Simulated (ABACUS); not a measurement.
# BN (F-43m) in ABACUS: settings compared

Aim: see how the results for BN move with the level of theory and the settings. Levels: MS2, SOGGA, BLYP. Tasks: relaxation of cell and atoms, single point.

Program: ABACUS 3.10.1. These are calculated values, not measurements. Logs are shortened: lines on timing, memory, paths and dates and some standing lists are left out, and cuts for length are marked.

**Experimental background.**

A printed reference work, monograph reports, for a bulk crystal of BN at 300 K: band gap 6.4 eV (indirect).

How close the calculation comes is told below.

**1. The crystal as given**

It takes space group F-43m (No. 216, cubic). Conventional cell: a = 3.626 Å, b = 3.626 Å, c = 3.626 Å, α = 90.00°, β = 90.00°, γ = 90.00°. Around N (site symmetry -43m) lie 4 B at 1.57 Å. Around B (site symmetry -43m) lie 4 N at 1.57 Å.

The cell is a database's computed one.

**2. Relaxation of cell and atoms, MS2**

run_abacus.py reads:

```python
"""ABACUS run from a structure file: ASE reads it, the script writes STRU, KPT and INPUT."""
import re
import subprocess
from ase.io import read
from ase.units import Bohr

atoms = read("BN.xyz")
atoms = atoms[(-atoms.numbers).argsort(kind="stable")]  # ABACUS lists atoms element by element
pseudo = {'N': 'N_ONCV_PBE-1.2.upf', 'B': 'B_ONCV_PBE-1.2.upf'}
orbital = {}
magmoms = None
kmesh = [8, 8, 8]
params = {
    'suffix': 'BN',
    'calculation': 'cell-relax',
    'basis_type': 'pw',
    'pseudo_dir': './',
    'symmetry': 1,
    'dft_functional': 'MGGA_X_MS2+GGA_C_REGTPSS',
    'ecutwfc': 97,
    'pseudo_rcut': 10,
    'nspin': 1,
    'nbands': 8,
    'ks_solver': 'dav',
    'smearing_method': 'fd',
    'smearing_sigma': 0.00367493,
    'scf_thr': 1e-08,
    'scf_nmax': 100,
    'mixing_type': 'broyden',
    'mixing_beta': 0.7,
    'cal_force': 1,
    'cal_stress': 1,
    'mixing_tau': 1,
    'relax_nmax': 60,
    'force_thr_ev': 0.02,
    'relax_method': 'cg',
    'out_stru': 1,
    'stress_thr': 0.2,
    'kpar': 4,
}

symbols = atoms.get_chemical_symbols()
elements = list(dict.fromkeys(symbols))
lines = ["ATOMIC_SPECIES"] + [f"{e} {atoms.get_masses()[symbols.index(e)]:.4f} {pseudo[e]}" for e in elements]
if orbital:
    lines += ["", "NUMERICAL_ORBITAL"] + [orbital[e] for e in elements]
lines += ["", "LATTICE_CONSTANT", f"{1 / Bohr:.10f}", "", "LATTICE_VECTORS"]
lines += [" ".join(f"{x:.10f}" for x in v) for v in atoms.cell]
lines += ["", "ATOMIC_POSITIONS", "Direct"]
for e in elements:
    lines += ["", e, "0.0", str(symbols.count(e))]
    for i, p in enumerate(atoms.get_scaled_positions(wrap=False)):
        if symbols[i] == e:
            mag = "" if magmoms is None else " mag " + " ".join(str(x) for x in (magmoms[i] if isinstance(magmoms[i], list) else [magmoms[i]]))
            lines.append(" ".join(f"{x:.10f}" for x in p) + " 1 1 1" + mag)
open("STRU", "w").write("\n".join(lines) + "\n")
open("KPT", "w").write("K_POINTS\n0\nGamma\n%d %d %d 0 0 0\n" % tuple(kmesh))
open("INPUT", "w").write("INPUT_PARAMETERS\n" + "".join(f"{k:<20s}{v}\n" for k, v in params.items()))

done = subprocess.run(['mpirun', '-np', '4', 'abacus'])
if done.returncode:
    raise SystemExit(done.returncode)
log = open("OUT.BN/running_cell-relax.log").read()
print("final energy (eV):", re.findall(r"FINAL_ETOT_IS (\S+)", log))
```

BN.xyz reads:

```xyz
2
Lattice="0.0000000000 1.8130010000 1.8130010000 1.8130010000 0.0000000000 1.8130010000 1.8130010000 1.8130010000 0.0000000000" Properties=species:S:1:pos:R:3 pbc="T T T"
N      0.9065005000      0.9065005000      0.9065005000
B      0.0000000000      0.0000000000      0.0000000000
```

Potentials or basis: SG15 ONCV 1.2 PBE, plane waves.

The run is started by

```bash
$ OMP_NUM_THREADS=1 python run_abacus.py > log
```

running log:

```text
ABACUS v3.10.1

               Atomic-orbital Based Ab-initio Computation at UStc

 ------------------------------------------------------------------------------------

 READING GENERAL INFORMATION
                           global_out_dir = OUT.BN/
                           global_in_card = INPUT
                               pseudo_dir = ./
[... 8 lines left out ...]

 READING ATOM TYPE 1
                               atom label = N
                      L=0, number of zeta = 1
                      L=1, number of zeta = 1
                      L=2, number of zeta = 1
             number of atom for this type = 1

 READING ATOM TYPE 2
                               atom label = B
                      L=0, number of zeta = 1
                      L=1, number of zeta = 1
                      L=2, number of zeta = 1
             number of atom for this type = 1

                        TOTAL ATOM NUMBER = 2
DIRECT COORDINATES
    atom                   x                   y                   z     mag                  vx                  vy                  vz
taud_N1            0.2500000000        0.2500000000        0.2500000000  0.0000        0.0000000000        0.0000000000        0.0000000000
taud_B1            0.0000000000        0.0000000000        0.0000000000  0.0000        0.0000000000        0.0000000000        0.0000000000

                          Volume (Bohr^3) = 80.4305
                             Volume (A^3) = 11.9186

 Lattice vectors: (Cartesian coordinate: in unit of a_0)
                   +0              +1.813              +1.813
               +1.813                  +0              +1.813
               +1.813              +1.813                  +0
 Reciprocal vectors: (Cartesian coordinate: in unit of 2 pi/a_0)
            -0.275786           +0.275786           +0.275786
            +0.275786           -0.275786           +0.275786
            +0.275786           +0.275786           -0.275786
 The esolver type has been set to : ksdft_pw

                PAO radial cut off (Bohr) = 10

 Read in pseudopotential file is N_ONCV_PBE-1.2.upf
                     pseudopotential type = NC
          exchange-correlation functional = PBE
                 nonlocal core correction = 0
                        valence electrons = 5
                                     lmax = 1
                           number of zeta = 0
                     number of projectors = 4
                           L of projector = 0
                           L of projector = 0
                           L of projector = 1
                           L of projector = 1
 XC functional updated to : MGGA_X_MS2+GGA_C_REGTPSS
          exchange-correlation functional = MGGA_X_MS2+GGA_C_REGTPSS
                PAO radial cut off (Bohr) = 10

 Read in pseudopotential file is B_ONCV_PBE-1.2.upf
                     pseudopotential type = NC
          exchange-correlation functional = PBE
                 nonlocal core correction = 0
                        valence electrons = 3
                                     lmax = 1
                           number of zeta = 0
                     number of projectors = 4
                           L of projector = 0
                           L of projector = 0
                           L of projector = 1
                           L of projector = 1
 XC functional updated to : MGGA_X_MS2+GGA_C_REGTPSS
          exchange-correlation functional = MGGA_X_MS2+GGA_C_REGTPSS
     initial pseudo atomic orbital number = 0

 SETUP THE ELECTRONS NUMBER
             electron number of element N = 5
       total electron number of element N = 5
             electron number of element B = 3
       total electron number of element B = 3
            AUTOSET number of electrons:  = 8
                           occupied bands = 4
                                   NBANDS = 8
                                   NLOCAL = 18

 SETUP THE PLANE WAVE BASIS
 energy cutoff for charge/potential (unit:Ry) = 388
[... 50 lines left out ...]
                                       C6 = 0
                                       S1 = 6
                                       S3 = 0
                                       S4 = 6
                                       S6 = 0
               POINT GROUP IN SPACE GROUP = T_d

 SETUP K-POINTS
                                    nspin = 1
                   Input type of k points = Monkhorst-Pack(Gamma)
                                   nkstot = 512
                       right hand lattice = 1
(for reciprocal lattice: )
                             BRAVAIS TYPE = 2
                     BRAVAIS LATTICE NAME = 02. Cubic I (body-centered)
                                    ibrav = 2
                       right hand lattice = 1
(for k-lattice: )
                             BRAVAIS TYPE = 2
                     BRAVAIS LATTICE NAME = 02. Cubic I (body-centered)
                                    ibrav = 2
                       right hand lattice = 1
                        ROTATION MATRICES = 48
                               nkstot_ibz = 29
K-POINTS REDUCTION ACCORDING TO SYMMETRY
     IBZ    DIRECT_X    DIRECT_Y    DIRECT_Z  WEIGHT  ibz2bz
       1  0.00000000  0.00000000  0.00000000  0.0020       0
       2  0.12500000  0.12500000  0.12500000  0.0156       1
       3  0.25000000  0.25000000  0.25000000  0.0156       2
       4  0.37500000  0.37500000  0.37500000  0.0156       3
       5  0.50000000  0.50000000  0.50000000  0.0078       4
       6  0.12500000  0.12500000  0.00000000  0.0117       9
[... 21 lines left out ...]
      28 -0.12500000  0.50000000  0.37500000  0.0234     101
      29  0.50000000  0.25000000 -0.25000000  0.0117     166

                               nkstot now = 29
[... K-POINTS DIRECT COORDINATES: 29 rows ...]

           k-point number in this process = 8
       minimum distributed K point number = 7
[... stars of the k points ...]

[... K-POINTS CARTESIAN COORDINATES: 8 rows ...]

[... K-POINTS DIRECT COORDINATES: 8 rows ...]

 SETUP PLANE WAVES FOR WAVE FUNCTIONS
     energy cutoff for wavefunc (unit:Ry) = 97
              fft grid for wave functions = [ 32, 32, 32 ]
                    number of plane waves = 1639
                         number of sticks = 187

 PARALLEL PW FOR WAVE FUNCTIONS
     PROC   COLUMNS(POT)             PW
        1            187           1639
 --------------- sum -------------------
        1            187           1639

 SETUP NONLOCAL PSEUDOPOTENTIALS IN PLANE WAVE BASIS
 N non-local projectors:
 projector 1 L=0
 projector 2 L=0
 projector 3 L=1
 projector 4 L=1
 B non-local projectors:
 projector 1 L=0
 projector 2 L=0
 projector 3 L=1
 projector 4 L=1
      TOTAL NUMBER OF NONLOCAL PROJECTORS = 16

 Init Non-Local PseudoPotential table :
 Init Non-Local-Pseudopotential done.

                                     npwx = 1314

 -------------------------------------------
 STEP OF RELAXATION : 1
 -------------------------------------------
                                 init_chg = atomic

 PW ALGORITHM --------------- ION=   1  ELEC=   1--------------------------------

 Density error is 0.122662159185
                          Error Threshold = 0.01
----------------------------------------------------------
     Energy           Rydberg                 eV
----------------------------------------------------------
 E_KohnSham     -25.0328786547       -340.5897870467
 E_Harris       -23.9850854996       -326.3338298116
 E_Fermi        1.2169584505         16.5575691564
----------------------------------------------------------

 PW ALGORITHM --------------- ION=   1  ELEC=   2--------------------------------

 Density error is 0.0339723446245
                          Error Threshold = 0.00153327698982
----------------------------------------------------------
     Energy           Rydberg                 eV
----------------------------------------------------------
 E_KohnSham     -25.0624127389       -340.9916188774
 E_Harris       -25.3917025514       -345.4718366197
 E_Fermi        1.0960128112         14.9120193135
----------------------------------------------------------
[... 702 lines left out ...]
----------------------------------------------------------------
 TOTAL-STRESS (KBAR)
----------------------------------------------------------------
        -0.1575440530         0.0000000000        -0.0000000000
         0.0000000000        -0.1575440530         0.0000000000
         0.0000000000        -0.0000000000        -0.1575440530
----------------------------------------------------------------
 TOTAL-PRESSURE: -0.157544 KBAR

 Largest gradient in force is 0.000000 eV/A.
 Threshold is 0.020000 eV/A.

 Largest gradient in stress is 0.157544 kbar.
 Threshold is 0.200000 kbar.

 Relaxation is converged!

 --------------------------------------------
 !FINAL_ETOT_IS -337.1121745729572012 eV
 --------------------------------------------
```

Wall time 27 s (4 MPI ranks of AMD EPYC 7R13 (Zen 3), shared host); peak memory 0.36 GiB.

Results:

```yaml
Free_energy: -337.1122 eV
Relaxed_volume: 11.84 Å³/atom
Relaxed_cell: a = 3.223 Å, b = 3.223 Å, c = 3.223 Å, α = 60.00°, β = 60.00°, γ = 60.00°
Space_group_after_relaxing_to_0.05_Å: F-43m (No. 216)
Energy_gained_by_relaxing: -1892.5 meV/atom
Ionic_steps: 7
Pressure_after_relaxing: 0.0 GPa
Band_gap_on_the_k_mesh: 2.19 eV, direct
```

The path:
| step | energy change (eV) | largest force (eV/Å) | pressure (GPa) | volume (Å³) |
| --- | --- | --- | --- | --- |
| 1 | 0.0000 | 0.0000 | 148.30 | 11.92 |
| 2 | 4.2000 | 0.0000 | -1.58 | 24.75 |
| 3 | 4.0671 | 0.0000 | -1.12 | 24.40 |
| 4 | 3.9474 | 0.0000 | -0.68 | 24.10 |
| 5 | 3.7650 | 0.0000 | 0.07 | 23.63 |
| 6 | 3.7748 | 0.0000 | 0.04 | 23.66 |
| 7 | 3.7850 | 0.0000 | -0.02 | 23.68 |

Final structure:
```
N B
1.0
     0.00000    2.27926    2.27926
     2.27926    0.00000    2.27926
     2.27926    2.27926    0.00000
N B
1 1
Direct
  0.25000 0.25000 0.25000
  0.00000 0.00000 0.00000
```

Caveat: the volume moved by over 15 %; the potentials were made for another functional, which shifts forces and pressure.

**3. Single point, SOGGA**

INPUT reads:

```
INPUT_PARAMETERS
suffix              BN
calculation         scf
basis_type          pw
pseudo_dir          ./
symmetry            1
dft_functional      GGA_X_SOGGA+GGA_C_PBE
ecutwfc             84
pseudo_rcut         10
nspin               1
nbands              14
ks_solver           dav
smearing_method     fd
smearing_sigma      0.00367493
scf_thr             1e-08
scf_nmax            100
mixing_type         broyden
mixing_beta         0.7
cal_force           1
cal_stress          1
out_chg             1
out_pot             2
out_elf             1
```

STRU reads:

```
ATOMIC_SPECIES
N 14.0070 N.upf
B 10.8100 B.upf

LATTICE_CONSTANT
1.8897261246

LATTICE_VECTORS
0.0000000000 1.8130010000 1.8130010000
1.8130010000 0.0000000000 1.8130010000
1.8130010000 1.8130010000 0.0000000000

ATOMIC_POSITIONS
Direct

N
0.0
1
0.2500000000 0.2500000000 0.2500000000 1 1 1

B
0.0
1
0.0000000000 0.0000000000 0.0000000000 1 1 1
```

KPT reads:

```
K_POINTS
0
Gamma
10 10 10 0 0 0
```

Potentials or basis: PseudoDojo NC SR 0.5 PBE standard, plane waves.

The run is started by

```bash
$ OMP_NUM_THREADS=1 mpirun -np 4 abacus > log
```

Run time: 5.7 s. Hardware: 4 MPI ranks of AMD EPYC 7R43 (Zen 3), shared host; peak memory 0.2 GiB.

Results (log left out):

```
Free energy            : -362.8825 eV
Pressure               : -7.8 GPa
Band gap on the k mesh : 4.20 eV, indirect (least direct gap 8.74 eV)
```

Levels at points of the mesh, in eV from the valence-band top:
```tsv
k point	band 2	band 3	band 4	band 5	band 6	band 7
(0.00, 0.00, 0.00)	0.00	0.00	0.00	8.74	8.74	8.74
(0.50, 0.50, 0.50)	-10.77	-1.94	-1.94	9.91	10.59	10.59
(0.50, 0.50, 0.00)	-8.97	-4.92	-4.92	4.20	9.02	17.73
```

Caveat: the potentials were made for another functional, which shifts forces and pressure.

**4. Single point, BLYP**

Changes to run_abacus.py since step 2:

```diff
@@ -6,23 +6,24 @@
 
-atoms = read("BN.xyz")
+atoms = read("POSCAR")
 atoms = atoms[(-atoms.numbers).argsort(kind="stable")]  # ABACUS lists atoms element by element
 pseudo = {'N': 'N_ONCV_PBE-1.2.upf', 'B': 'B_ONCV_PBE-1.2.upf'}
-orbital = {}
+orbital = {'N': 'N_confined-atom_6au_2s2p1d.orb', 'B': 'B_confined-atom_7au_2s2p1d.orb'}
 magmoms = None
-kmesh = [8, 8, 8]
+kmesh = [12, 12, 12]
 params = {
     'suffix': 'BN',
-    'calculation': 'cell-relax',
-    'basis_type': 'pw',
+    'calculation': 'scf',
+    'basis_type': 'lcao',
     'pseudo_dir': './',
+    'orbital_dir': './',
     'symmetry': 1,
-    'dft_functional': 'MGGA_X_MS2+GGA_C_REGTPSS',
-    'ecutwfc': 97,
+    'dft_functional': 'GGA_X_B88+GGA_C_LYP',
+    'ecutwfc': 100,
     'pseudo_rcut': 10,
     'nspin': 1,
-    'nbands': 8,
-    'ks_solver': 'dav',
+    'nbands': 14,
+    'ks_solver': 'genelpa',
     'smearing_method': 'fd',
     'smearing_sigma': 0.00367493,
-    'scf_thr': 1e-08,
+    'scf_thr': 1e-07,
     'scf_nmax': 100,
@@ -32,9 +33,4 @@
     'cal_stress': 1,
-    'mixing_tau': 1,
-    'relax_nmax': 60,
-    'force_thr_ev': 0.02,
-    'relax_method': 'cg',
-    'out_stru': 1,
-    'stress_thr': 0.2,
-    'kpar': 4,
+    'out_mul': 1,
+    'out_chg': 1,
 }
@@ -62,3 +58,3 @@
     raise SystemExit(done.returncode)
-log = open("OUT.BN/running_cell-relax.log").read()
+log = open("OUT.BN/running_scf.log").read()
 print("final energy (eV):", re.findall(r"FINAL_ETOT_IS (\S+)", log))
```

POSCAR reads:

```
BN
1.0
    0.0000000000      1.8130010000      1.8130010000
    1.8130010000      0.0000000000      1.8130010000
    1.8130010000      1.8130010000      0.0000000000
N B
1 1
Direct
    0.2500000000      0.2500000000      0.2500000000
    0.0000000000      0.0000000000      0.0000000000
```

Potentials or basis: SG15 ONCV 1.2 PBE, DZP LCAO (the cutoffs set its grid).

The run is started by

```bash
$ OMP_NUM_THREADS=1 python run_abacus.py > log
```

Wall time 3.9 s (4 MPI ranks of Intel Xeon Platinum 8488C (Sapphire Rapids), shared host); peak memory 0.4 GiB.

Results (log left out):

```
Free energy            : -348.5092 eV
Pressure               : 6.7 GPa
Band gap on the k mesh : 4.95 eV, indirect (least direct gap 8.90 eV)
Mulliken charges       : N -0.46; B +0.46 e
```

Levels at points of the mesh, in eV from the valence-band top:
```csv
k point,band 1,band 2,band 3,band 4,band 5,band 6,band 7,band 8
"(0.00, 0.00, 0.00)",-19.86,0.00,0.00,0.00,8.90,8.90,8.90,11.08
"(0.50, 0.50, 0.50)",-15.82,-10.39,-1.92,-1.92,10.33,10.86,10.86,15.81
"(0.50, 0.50, 0.00)",-14.48,-8.69,-4.82,-4.82,4.95,9.54,17.81,17.81
```

Caveat: the atomic orbitals were generated for these runs and aren't a published set; Mulliken charges move with the basis; the potentials were made for another functional, which shifts forces and pressure; the basis of atomic orbitals isn't converged, which shifts pressures, moduli and gaps.

**5. Overview**

```tsv
task	level	potentials or basis	cell	k mesh	cutoff (eV)	max steps of the relaxation	force threshold	optimiser	stress threshold	SCF threshold on the density	gap on the mesh (eV)	pressure (GPa)
relaxation of cell and atoms	MS2	SG15 ONCV 1.2 PBE, plane waves	relaxed	8 × 8 × 8	1320	60	0.02 eV/Å	cg	0.2 kbar	1e-08	2.19	0.0
single point	SOGGA	PseudoDojo NC SR 0.5 PBE standard, plane waves	as given	10 × 10 × 10	1143	-	-	-	-	1e-08	4.20	-7.8
single point	BLYP	SG15 ONCV 1.2 PBE, DZP LCAO (the cutoffs set its grid)	as given	12 × 12 × 12	1361	-	-	-	-	1e-07	4.95	6.7
```

Alike in all rows: no spin polarisation; smearing fermi-dirac 0.05 eV.

Caveats: the potentials were made for another functional, which shifts forces and pressure; the volume moved by over 15 % (some runs); the atomic orbitals were generated for these runs and aren't a published set (some runs); the basis of atomic orbitals isn't converged, which shifts pressures, moduli and gaps (some runs).

Total energies depend on the potentials used, so only differences within one code and one set of settings carry meaning.

**6. Comparison with measurements**

Step 3. Measured gap of BN: 6.4 eV (indirect; 300 K; a printed reference work, monograph). This calculation gives 4.20 eV (-2.20 eV). The value is that of SOGGA on a finite k mesh, which can miss the band edges, without temperature or zero-point motion. The cell is a database's relaxed one, not the measured one, which moves gaps too.

Step 4. A measured gap of BN is 6.4 eV (indirect; 300 K; a printed reference work, monograph); the calculated 4.95 eV misses it by -1.45 eV. The value is that of BLYP in an atomic basis (SG15 ONCV 1.2 PBE, DZP LCAO (the cutoffs set its grid)), whose error adds to the functional's, on a finite k mesh, which can miss the band edges, without temperature or zero-point motion. Semilocal functionals fall short of measured gaps as a rule. The cell is a database's relaxed one, not the measured one, which moves gaps too.
